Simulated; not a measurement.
# YAs under changes of volume

One of the cells (24.515 Å³/atom); the others are scaled copies at fixed shape and fractional positions:

```
Y As
1.0
     0.00000    2.90500    2.90500
     2.90500    0.00000    2.90500
     2.90500    2.90500    0.00000
Y As
1 1
Direct
  0.50000 0.50000 0.50000
  0.00000 0.00000 0.00000
```

```yaml
Program: an electronic-structure code
Functional: PBE
Potentials_or_basis: built-in PAW
Cutoff: "420 eV (not typed: the program's choice for these potentials)"
k_mesh: 8 × 8 × 8
Occupations: fermi-dirac, width 0.05 eV
Spin: no spin polarisation
```

```csv
volume (Å³/atom),energy over the lowest point (meV/atom),pressure (GPa)
23.044,29.33,6.1
23.535,13.82,4.1
24.025,4.24,2.2
24.515,0.00,0.6
25.006,?,?
25.496,5.49,-2.3
25.986,14.30,-3.5
```

Q: What does the run at 25.006 Å³/atom give?

A: Energy over the lowest point 0.58 meV/atom; pressure -0.9 GPa.

Worked out: A Birch-Murnaghan fit of order 3 (a polynomial in V^(-2/3)) to the other rows has its minimum at 24.70 Å³/atom with B0 = V·E''(V) = 76 GPa and B' = 4.2. It gives 0.58 meV/atom at 25.006 Å³/atom, against the run's 0.58, and -dE/dV = -0.9 GPa, against -0.9.

Energies are extrapolated to zero smearing.

Cost: 7 timed runs behind this (PBE single point; inputs of 2 atoms) took 0.67 to 0.88 s of wall time each (median 0.85 s), on 2 threads of Arm Neoverse V2. Launch command: `dft run input.yaml --threads 2 --pin off --max-ram 5120MiB --backend cpu --events-out ev --progress --plain --runs-dir out`. The hosts were shared with other jobs. The program was a development build.
